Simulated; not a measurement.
Geometry optimisation: input, command and trajectory.

```yaml
crystal:
  lattice:
    - [5.9448878435, 0.0, 0.0596027581]
    - [0.0, 5.8852028434, 0.0]
    - [0.0529276539, 0.0, 6.0474213903]
  atoms:
    - { symbol: H, position: [-0.1948371397, 1.1016609691, 1.0757477609] }
    - { symbol: H, position: [-0.0163256992, 0.9838898842, 1.2499650871] }
    - { symbol: H, position: [0.1881953002, 1.1893045411, 0.9556607072] }
    - { symbol: H, position: [0.0484251735, 1.0140880632, 0.7582152226] }
    - { symbol: H, position: [0.2446800977, 0.8892994836, 0.9443315315] }
    - { symbol: H, position: [-0.141975914, 0.8209016185, 1.0651453664] }
    - { symbol: Pb, position: [0.4792060637, 0.5, 0.4891283243] }
    - { symbol: C, position: [0.1170172661, 1.0211932365, 0.9245758092] }
    - { symbol: Br, position: [0.4329775896, 0.5, 0.9843235531] }
    - { symbol: Br, position: [0.4233174228, 0.0, 0.5345908839] }
    - { symbol: Br, position: [0.9668251942, 0.5, 0.425555652] }
    - { symbol: "N", position: [-0.0690713548, 0.9796622037, 1.0879001018] }
basis:
  ecutwfc: 420
kpoints:
  mp_grid: { grid: [4, 4, 4] }
hamiltonian:
  xc: pbe
  dispersion: d3bj
scf:
  occupations: { method: gaussian, width: 0.02 }
output:
  forces: true
  stress: true
  eigenvalues: true
relax:
  adjacent_minimum: "off"
  f_tol: 0.04
  max_steps: 70
  cell: { stress_tol: 0.2 }
```

```bash
dft run input.yaml --threads 2 --pin off --max-ram 5120MiB --backend cpu --events-out ev --progress --plain --runs-dir out
```

The calculation used DFT PBE+D3(BJ), scalar-relativistic, plane waves, PAW.

Of 13 frames 10 are shown, positions in Å and forces in eV/Å; the SCF threshold varies from step to step. Steps run on the plane waves of an earlier cell, with a Pulay correction in the pressure. The basis is chosen afresh for the last frame, the zero of the energies, and can be on the way; energy and pressure step there, also at an unchanged geometry.

```xyz
12
Lattice="5.9449 0.0000 0.0596 0.0000 5.8852 0.0000 0.0529 0.0000 6.0474" Properties=species:S:1:pos:R:3:forces:R:3 pbc="T T T" step=1 free_energy_over_end_meV_per_atom=48.43 pressure_GPa=0.58
H    -1.1013    6.4835    6.4939    0.2040   -0.2460    0.0190
H    -0.0309    5.7904    7.5581    0.1080   -0.0120   -0.1380
H     1.1694    6.9993    5.7905   -0.0920   -0.1220   -0.0010
H     0.3280    5.9681    4.5881   -0.1060   -0.0420    0.1960
H     1.5046    5.2337    5.7254   -0.1560    0.0360    0.0560
H    -0.7877    4.8312    6.4329    0.0720    0.2720    0.1080
Pb    2.8747    2.9426    2.9865   -0.1240   -0.0040    0.0180
C     0.7446    6.0099    5.5983   -0.2660   -0.0400    0.0550
Br    2.6261    2.9426    5.9784    0.6070    0.2250    0.1010
Br    2.5449    0.0000    3.2581    0.5700    0.0270   -0.7100
Br    5.7702    2.9426    2.6311   -0.0350   -0.0360    0.0020
N    -0.3530    5.7655    6.5749   -0.7830   -0.0570    0.2940
12
Lattice="5.9589 0.0127 0.0026 0.0126 5.9149 -0.0042 -0.0051 -0.0042 6.0561" Properties=species:S:1:pos:R:3:forces:R:3 pbc="T T T" step=2 free_energy_over_end_meV_per_atom=25.80 pressure_GPa=0.04
H    -1.1754    6.5057    6.5269    0.0230   -0.0600    0.0290
H    -0.0879    5.8159    7.5751    0.0660    0.0140   -0.0560
H     1.1063    7.0154    5.7926   -0.1440   -0.1070    0.0530
H     0.2494    5.9844    4.6052   -0.1430   -0.0160    0.0290
H     1.4216    5.2527    5.7316   -0.0950   -0.0170    0.0770
H    -0.8674    4.8592    6.4709   -0.0420    0.0650    0.0530
Pb    2.8448    2.9638    2.9658   -0.0970    0.0040    0.0110
C     0.6611    6.0295    5.6142    0.0020    0.0470   -0.0080
Br    2.7329    2.9934    5.9756    0.4070    0.0720    0.0480
Br    2.6360    0.0101    3.0853    0.2100    0.0060   -0.3070
Br    5.7476    2.9584    2.5805    0.0450   -0.0260    0.0010
N    -0.4336    5.7896    6.6023   -0.2330    0.0150    0.0700
12
Lattice="5.8867 0.0194 -0.0713 0.0194 5.9132 -0.0167 -0.0806 -0.0170 6.0247" Properties=species:S:1:pos:R:3:forces:R:3 pbc="T T T" step=4 free_energy_over_end_meV_per_atom=7.21 pressure_GPa=0.06
H    -1.2951    6.5270    6.5367   -0.0780    0.0930    0.0030
H    -0.1768    5.8186    7.5414   -0.0180    0.0210    0.0330
H     0.9723    6.9767    5.7548   -0.0510   -0.0430   -0.0080
H     0.0715    5.9637    4.5762   -0.0620    0.0040   -0.0080
H     1.2525    5.2069    5.6927   -0.0590    0.0180    0.0090
H    -1.0360    4.8736    6.4834   -0.1050   -0.0560   -0.0300
Pb    2.7826    2.9590    2.9204    0.0140    0.0050    0.0280
C     0.5080    6.0012    5.5757   -0.0400   -0.0250    0.0490
Br    3.0151    2.9758    5.8951    0.1540   -0.0030   -0.0010
Br    2.6626    0.0054    2.8214    0.0360   -0.0040   -0.0940
Br    5.7444    2.9443    2.5069    0.0370   -0.0120    0.0250
N    -0.5730    5.7928    6.5899    0.1710    0.0020   -0.0070
12
Lattice="5.8860 0.0155 -0.0983 0.0155 5.8887 -0.0199 -0.1080 -0.0203 6.0228" Properties=species:S:1:pos:R:3:forces:R:3 pbc="T T T" step=5 free_energy_over_end_meV_per_atom=3.23 pressure_GPa=0.03
H    -1.3401    6.5475    6.5559   -0.0070    0.0510   -0.0180
H    -0.2281    5.7972    7.5414   -0.0380   -0.0020    0.0020
H     0.9178    6.9226    5.7391   -0.0130   -0.0160   -0.0260
H    -0.0268    5.9332    4.5739   -0.0160   -0.0010    0.0030
H     1.1548    5.1466    5.6775   -0.0520    0.0200   -0.0130
H    -1.1455    4.8810    6.4928   -0.0210    0.0150   -0.0300
Pb    2.8273    2.9413    2.9326    0.0520   -0.0010    0.0000
C     0.4292    5.9590    5.5661   -0.0900   -0.0360    0.0640
Br    3.1766    2.9364    5.8745    0.0470   -0.0130    0.0110
Br    2.6687   -0.0035    2.7106    0.0000   -0.0010   -0.0300
Br    5.8106    2.9231    2.5174    0.0110   -0.0010    0.0410
N    -0.6420    5.7845    6.5965    0.1270   -0.0140   -0.0030
12
Lattice="5.9156 0.0095 -0.1284 0.0096 5.8530 -0.0198 -0.1384 -0.0203 6.0309" Properties=species:S:1:pos:R:3:forces:R:3 pbc="T T T" step=6 free_energy_over_end_meV_per_atom=1.54 pressure_GPa=-0.09
H    -1.3722    6.5889    6.5919    0.0670   -0.0360   -0.0470
H    -0.2789    5.7670    7.5472   -0.0340   -0.0340   -0.0310
H     0.8678    6.8380    5.7064   -0.0190   -0.0470   -0.0490
H    -0.1621    5.8920    4.5739    0.0400   -0.0010    0.0340
H     1.0168    5.0501    5.6452   -0.0580    0.0370   -0.0320
H    -1.2825    4.9063    6.5144    0.1240    0.1320    0.0040
Pb    2.9573    2.9144    2.9542    0.0250   -0.0060   -0.0270
C     0.3290    5.8973    5.5515   -0.0760   -0.0040    0.0710
Br    3.3160    2.8851    5.8896   -0.0240    0.0040    0.0190
Br    2.6719   -0.0139    2.6231    0.0020    0.0020    0.0170
Br    5.9542    2.9090    2.5784   -0.0310    0.0080    0.0280
N    -0.7174    5.7806    6.6129   -0.0160   -0.0540    0.0120
12
Lattice="5.9122 0.0068 -0.2010 0.0068 5.8427 -0.0115 -0.2127 -0.0117 6.0759" Properties=species:S:1:pos:R:3:forces:R:3 pbc="T T T" step=8 free_energy_over_end_meV_per_atom=0.80 pressure_GPa=-0.04
H    -1.3905    6.6126    6.7210    0.0040    0.0040   -0.0250
H    -0.2382    5.7711    7.5896    0.0340   -0.0140    0.0760
H     0.7731    6.8009    5.6358   -0.0050    0.0110    0.0370
H    -0.3796    5.8831    4.6204   -0.0060   -0.0050    0.0180
H     0.8620    5.0119    5.5727   -0.0170   -0.0190    0.0380
H    -1.3383    4.9331    6.6503    0.0050   -0.0060   -0.0140
Pb    2.9522    2.9064    2.9959   -0.0090    0.0060   -0.0490
C     0.1945    5.8773    5.5511   -0.0260    0.0010   -0.1140
Br    3.2285    2.8946    5.9231   -0.0020    0.0010    0.0340
Br    2.6540   -0.0105    2.5689   -0.0140   -0.0030    0.0150
Br    5.9216    2.9270    2.6343   -0.0070    0.0010    0.0030
N    -0.7541    5.7922    6.6977    0.0430    0.0230   -0.0180
12
Lattice="5.9084 0.0032 -0.2492 0.0032 5.8225 -0.0062 -0.2619 -0.0064 6.0773" Properties=species:S:1:pos:R:3:forces:R:3 pbc="T T T" step=9 free_energy_over_end_meV_per_atom=0.44 pressure_GPa=-0.15
H    -1.3995    6.6246    6.7594    0.0390   -0.0260   -0.0200
H    -0.2268    5.7632    7.5958   -0.0130   -0.0040   -0.0490
H     0.7316    6.7529    5.5835   -0.0770   -0.0690    0.0320
H    -0.4946    5.8562    4.6260    0.0420    0.0080    0.0860
H     0.7685    4.9586    5.5281   -0.0700    0.0370    0.0560
H    -1.3846    4.9434    6.6993    0.0420    0.0320    0.0020
Pb    2.9229    2.9034    2.9695   -0.0130    0.0070   -0.0140
C     0.1222    5.8431    5.5320    0.0040    0.0290   -0.1030
Br    3.1740    2.8921    5.9133    0.0010    0.0050    0.0020
Br    2.6078   -0.0031    2.5301   -0.0110   -0.0050    0.0020
Br    5.8839    2.9299    2.6469    0.0060   -0.0040   -0.0010
N    -0.7796    5.7905    6.7211    0.0490   -0.0090    0.0070
12
Lattice="5.9130 0.0025 -0.2613 0.0025 5.8253 -0.0038 -0.2738 -0.0039 6.0504" Properties=species:S:1:pos:R:3:forces:R:3 pbc="T T T" step=10 free_energy_over_end_meV_per_atom=0.21 pressure_GPa=0.12
H    -1.3866    6.6405    6.7336   -0.0040   -0.0010    0.0140
H    -0.2188    5.7750    7.5734    0.0210    0.0120   -0.0260
H     0.7320    6.7370    5.5584    0.0370    0.0460   -0.0030
H    -0.5025    5.8521    4.6116   -0.0510    0.0090   -0.0710
H     0.7458    4.9454    5.5163    0.0340   -0.0360   -0.0020
H    -1.3858    4.9590    6.6873    0.0230    0.0410    0.0100
Pb    2.8901    2.9163    2.9132    0.0020    0.0020    0.0140
C     0.1161    5.8373    5.5094    0.0240   -0.0200    0.0390
Br    3.1563    2.9064    5.8680    0.0100    0.0020   -0.0160
Br    2.5717    0.0061    2.5115    0.0020   -0.0070   -0.0030
Br    5.8620    2.9289    2.6316   -0.0010   -0.0020    0.0030
N    -0.7752    5.8019    6.7015   -0.0970   -0.0460    0.0400
12
Lattice="5.9275 0.0003 -0.2712 0.0003 5.8459 -0.0022 -0.2836 -0.0022 6.0373" Properties=species:S:1:pos:R:3:forces:R:3 pbc="T T T" step=12 free_energy_over_end_meV_per_atom=0.13 pressure_GPa=-0.04
H    -1.3878    6.6674    6.7539    0.0010    0.0100    0.0000
H    -0.1850    5.8111    7.5551   -0.0130    0.0070   -0.0120
H     0.6978    6.7596    5.5113   -0.0150   -0.0180   -0.0090
H    -0.5704    5.8720    4.6029    0.0170    0.0020    0.0230
H     0.7078    4.9645    5.4763   -0.0140    0.0170   -0.0070
H    -1.3844    4.9874    6.7175    0.0040   -0.0010    0.0010
Pb    2.8902    2.9241    2.8965    0.0010   -0.0020   -0.0040
C     0.0778    5.8587    5.4838    0.0120   -0.0020   -0.0050
Br    3.1864    2.9135    5.8339   -0.0030    0.0050    0.0070
Br    2.5897    0.0007    2.4949   -0.0100   -0.0020   -0.0030
Br    5.8719    2.9245    2.6373    0.0050    0.0020   -0.0030
N    -0.7767    5.8299    6.7055    0.0160   -0.0170    0.0120
12
Lattice="5.9275 0.0003 -0.2712 0.0003 5.8459 -0.0022 -0.2836 -0.0022 6.0373" Properties=species:S:1:pos:R:3:forces:R:3 pbc="T T T" step=13 free_energy_over_end_meV_per_atom=0.00 pressure_GPa=-0.04
H    -1.3878    6.6674    6.7539    0.0000    0.0110   -0.0010
H    -0.1850    5.8111    7.5551   -0.0110    0.0070   -0.0110
H     0.6978    6.7596    5.5113   -0.0150   -0.0170   -0.0090
H    -0.5704    5.8720    4.6029    0.0140    0.0020    0.0210
H     0.7078    4.9645    5.4763   -0.0140    0.0160   -0.0070
H    -1.3844    4.9874    6.7175    0.0040   -0.0020    0.0010
Pb    2.8902    2.9241    2.8965    0.0010   -0.0020   -0.0040
C     0.0778    5.8587    5.4838    0.0180   -0.0020   -0.0120
Br    3.1864    2.9135    5.8339   -0.0030    0.0050    0.0070
Br    2.5897    0.0007    2.4949   -0.0100   -0.0020   -0.0040
Br    5.8719    2.9245    2.6373    0.0050    0.0020   -0.0030
N    -0.7767    5.8299    6.7055    0.0100   -0.0170    0.0200
```

The run took 2.6 min on 2 threads of Arm Neoverse V2, with other jobs on the host, peak memory 0.56 GiB.

Spin–orbit coupling is left out, which can shift energies with elements as heavy as these.